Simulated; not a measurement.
## Al$_{2}$Cu: a faulty run and its cure

Intended: Al$_{2}$Cu, PBEsol, plane waves and PAW. The input:

```yaml
crystal:
  lattice:
    - [4.105182, 0.0, 0.0]
    - [0.0, 4.105182, 0.0]
    - [0.0, 0.0, 2.891313]
  atoms:
    - { symbol: Al, position: [0.5, 0.0, 0.5] }
    - { symbol: Al, position: [0.0, 0.5, 0.5] }
    - { symbol: Cu, position: [0.0, 0.0, 0.0] }
basis:
  ecutwfc: 420
kpoints:
  mp_grid: { grid: [10, 10, 14] }
hamiltonian:
  xc: pbesol
  hubbard: { sites: [{ species: Fe, l: d, u_eff: 4.0 }] }
scf:
  occupations: { method: gaussian, width: 0.1 }
output:
  forces: true
  stress: true
  eigenvalues: true
```

Command:

```bash
dft run input.yaml --threads 1 --pin off --max-ram 2560MiB --backend cpu --events-out ev --progress --plain --runs-dir out
```

From the log:

```text
Error: inconsistent input (hamiltonian.hubbard.sites[].species, crystal.atoms): hamiltonian.hubbard: Fe is not a species of this cell
```

**Question.** Which fault does the input hold?
A. Too few SCF iterations allowed
B. A Hubbard U on a species that isn't in the cell
C. A functional's name that the program doesn't know
D. A cutoff far under the potentials' need
E. A relaxation cut at too few steps

**Answer.** B. The entry names no atom of the cell. The cure is the entry removed.

Fix:

```diff
 hamiltonian:
-  hubbard: { sites: [{ species: Fe, l: d, u_eff: 4.0 }] }
```

The mended run converges, with a pressure of -2.40 GPa, no gap.

The mended run took 12 s on 1 thread of Intel(R) Xeon(R) Platinum 8259CL CPU @ 2.50GHz (Skylake/Cascade Lake), with other jobs on the host, peak memory 0.47 GiB.